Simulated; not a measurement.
Geometry optimisation: input, command and trajectory.

```yaml
crystal:
  lattice:
    - [-2.1306361557, 2.1306361557, 3.3280906556]
    - [2.1306361557, -2.1306361557, 3.3280906556]
    - [2.1306361557, 2.1306361557, -3.3280906556]
  atoms:
    - { symbol: B, position: [0.75, 0.25, 0.5] }
    - { symbol: As, position: [0.0, 0.0, 0.0] }
    - { symbol: O, position: [0.4118714429, 0.3105157486, 0.4565188288] }
    - { symbol: O, position: [0.6894842514, 0.1460030803, 0.1013556943] }
    - { symbol: O, position: [0.8539969197, 0.9553526141, 0.5434811712] }
    - { symbol: O, position: [0.0446473859, 0.5881285571, 0.8986443057] }
basis:
  ecutwfc: 420
kpoints:
  mp_grid: { grid: [8, 8, 8] }
hamiltonian:
  xc: lda
scf:
  occupations: { method: gaussian, width: 0.02 }
output:
  forces: true
  stress: true
  eigenvalues: true
  write_density: true
  write_potential: true
  elf: true
  volumetric_format: npy
relax:
  adjacent_minimum: "off"
  f_tol: 0.01
  max_steps: 30
  cell: { stress_tol: 0.1, fix: [volume] }
```

```bash
dft run input.yaml --threads 1 --pin off --max-ram 2560MiB --backend cpu --events-out ev --progress --plain --runs-dir out
```

The calculation used an electronic-structure code, DFT LDA, scalar-relativistic, plane waves, PAW.

The volume is held at 0.91 times that of the relaxed cell.

Of 8 frames 7 are shown, positions in Å and forces in eV/Å; the SCF threshold varies from step to step. Steps run on the plane waves of an earlier cell, with a Pulay correction in the pressure. The basis is chosen afresh for the last frame, the zero of the energies, and at times for earlier ones too; energy and pressure can step there, also at an unchanged geometry. Where two frames share a geometry here, they differ by under 2 meV/atom and 0.3 GPa.

```xyz
6
Lattice="-2.1306 2.1306 3.3281 2.1306 -2.1306 3.3281 2.1306 2.1306 -3.3281" Properties=species:S:1:pos:R:3:forces:R:3 pbc="T T T" step=1 free_energy_over_end_meV_per_atom=5.38 pressure_GPa=11.02
B     0.0000    2.1306    1.6640    0.0000    0.0000    0.0000
As    0.0000    0.0000    0.0000    0.0000    0.0000    0.0000
O     0.7567    1.1886    0.8848    0.5138    0.0979    0.0280
O    -0.9420    1.3739    2.4433    0.0979   -0.5138   -0.0280
O     1.3739    0.9420    4.2129   -0.5138   -0.0979    0.0280
O     3.0726    0.7567   -0.8848   -0.0979    0.5138   -0.0280
6
Lattice="-2.1255 2.1255 3.3442 2.1255 -2.1255 3.3442 2.1255 2.1255 -3.3442" Properties=species:S:1:pos:R:3:forces:R:3 pbc="T T T" step=2 free_energy_over_end_meV_per_atom=2.00 pressure_GPa=8.87
B     0.0000    2.1255    1.6721    0.0000    0.0000    0.0000
As    0.0000    0.0000    0.0000    0.0000    0.0000    0.0000
O     0.7677    1.1872    0.8887    0.3040    0.0745    0.0379
O    -0.9383    1.3578    2.4555    0.0745   -0.3040   -0.0379
O     1.3578    0.9383    4.2330   -0.3040   -0.0745    0.0379
O     3.0638    0.7677   -0.8887   -0.0745    0.3040   -0.0379
6
Lattice="-2.1192 2.1192 3.3642 2.1192 -2.1192 3.3642 2.1192 2.1192 -3.3642" Properties=species:S:1:pos:R:3:forces:R:3 pbc="T T T" step=3 free_energy_over_end_meV_per_atom=0.18 pressure_GPa=5.86
B     0.0000    2.1192    1.6821    0.0000    0.0000    0.0000
As    0.0000    0.0000    0.0000    0.0000    0.0000    0.0000
O     0.7834    1.1871    0.8951    0.0133   -0.0396   -0.0267
O    -0.9321    1.3358    2.4691   -0.0396   -0.0133    0.0267
O     1.3358    0.9321    4.2594   -0.0133    0.0396   -0.0267
O     3.0513    0.7834   -0.8951    0.0396    0.0133    0.0267
6
Lattice="-2.1195 2.1195 3.3632 2.1195 -2.1195 3.3632 2.1195 2.1195 -3.3632" Properties=species:S:1:pos:R:3:forces:R:3 pbc="T T T" step=4 free_energy_over_end_meV_per_atom=0.18 pressure_GPa=5.78
B     0.0000    2.1195    1.6816    0.0000    0.0000    0.0000
As    0.0000    0.0000    0.0000    0.0000    0.0000    0.0000
O     0.7842    1.1855    0.8943   -0.0069    0.0361    0.0295
O    -0.9340    1.3352    2.4689    0.0361    0.0069   -0.0295
O     1.3352    0.9340    4.2575    0.0069   -0.0361    0.0295
O     3.0535    0.7842   -0.8943   -0.0361   -0.0069   -0.0295
6
Lattice="-2.1198 2.1198 3.3624 2.1198 -2.1198 3.3624 2.1198 2.1198 -3.3624" Properties=species:S:1:pos:R:3:forces:R:3 pbc="T T T" step=5 free_energy_over_end_meV_per_atom=0.16 pressure_GPa=5.82
B     0.0000    2.1198    1.6812    0.0000    0.0000    0.0000
As    0.0000    0.0000    0.0000    0.0000    0.0000    0.0000
O     0.7839    1.1864    0.8944    0.0017    0.0016    0.0010
O    -0.9334    1.3358    2.4679    0.0016   -0.0017   -0.0010
O     1.3358    0.9334    4.2568   -0.0017   -0.0016    0.0010
O     3.0531    0.7839   -0.8944   -0.0016    0.0017   -0.0010
6
Lattice="-2.1198 2.1198 3.3624 2.1198 -2.1198 3.3624 2.1198 2.1198 -3.3624" Properties=species:S:1:pos:R:3:forces:R:3 pbc="T T T" step=6 free_energy_over_end_meV_per_atom=0.01 pressure_GPa=5.83
B     0.0000    2.1198    1.6812    0.0000    0.0000    0.0000
As    0.0000    0.0000    0.0000    0.0000    0.0000    0.0000
O     0.7839    1.1864    0.8944    0.0018    0.0016    0.0009
O    -0.9334    1.3358    2.4679    0.0016   -0.0018   -0.0009
O     1.3358    0.9334    4.2568   -0.0018   -0.0016    0.0009
O     3.0531    0.7839   -0.8944   -0.0016    0.0018   -0.0009
6
Lattice="-2.1163 2.1163 3.3733 2.1163 -2.1163 3.3733 2.1163 2.1163 -3.3733" Properties=species:S:1:pos:R:3:forces:R:3 pbc="T T T" step=8 free_energy_over_end_meV_per_atom=0.00 pressure_GPa=5.75
B     0.0000    2.1163    1.6867    0.0000    0.0000    0.0000
As    0.0000    0.0000    0.0000    0.0000    0.0000    0.0000
O     0.7836    1.1835    0.8987    0.0013    0.0037   -0.0076
O    -0.9328    1.3327    2.4746    0.0037   -0.0013    0.0076
O     1.3327    0.9328    4.2720   -0.0013   -0.0037   -0.0076
O     3.0491    0.7836   -0.8987   -0.0037    0.0013    0.0076
```

It took 120 s on 1 thread of AMD EPYC 7R43 64-Core Processor (Zen 3), with other jobs on the host, peak memory 0.49 GiB.